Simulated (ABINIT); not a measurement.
Runs of ABINIT 10.8.3 (patched build) on GeSe. The structure is cubic, space group Fm-3m (No. 225). The conventional cell has a = 5.617 Å, b = 5.617 Å, c = 5.617 Å, α = 90.00°, β = 90.00°, γ = 90.00°. Around Se (site symmetry m-3m) lie 6 Ge at 2.81 Å. Ge (site symmetry m-3m) has 6 Se at 2.81 Å as nearest neighbours. Measurements of this composition are mostly on another form, of space group No. 62.

| level | gap on the mesh (eV) | pressure (GPa) |
| --- | --- | --- |
| BLYP | 0.04 | (b) |
| SCAN | 0.02 | -0.1 |
| LDA | (c) | -3.4 |
| PBEsol | 0.22 | -1.9 |
| TB-mBJ | 0.02 | - |
| r2SCAN | 0.02 | 0.1 |
| AM05 | 0.20 | (a) |

Alike in all rows: task band structure; potentials or basis JTH PAW PBE v2.0; no spin polarisation; cell as given; k mesh 8 × 8 × 8; cutoff (eV) 707; smearing fermi-dirac 0.05 eV.

**Question.** Fill in the values left out.

**Answer.** (a) -1.7; (b) 6.6; (c) 0.18.

Caveats: the PAW data sets were made with another functional, which shifts forces and pressure a little; the mesh misses the band edges, which the band path finds closer together (some runs); the constant c of TB-mBJ comes from the pseudo density here, which moves gaps by up to 0.3 eV between sets of potentials (some runs).

A k mesh can miss the band edges, and the runs leave out spin-orbit coupling on Ge, Se.

Wall times with 2 atoms in the input: LDA band structure, 81 s; BLYP band structure, 84 s; AM05 band structure, 86 s; PBEsol band structure, 87 s; SCAN band structure, 4.9 min; r2SCAN band structure, 4.9 min; TB-mBJ band structure, 6.9 min. They ran on one thread of Intel Xeon 6975P-C (Granite Rapids). Launch command: `abinit run.abi > log 2>&1`. Each time covers all that its run computed. The hosts were shared with other jobs.
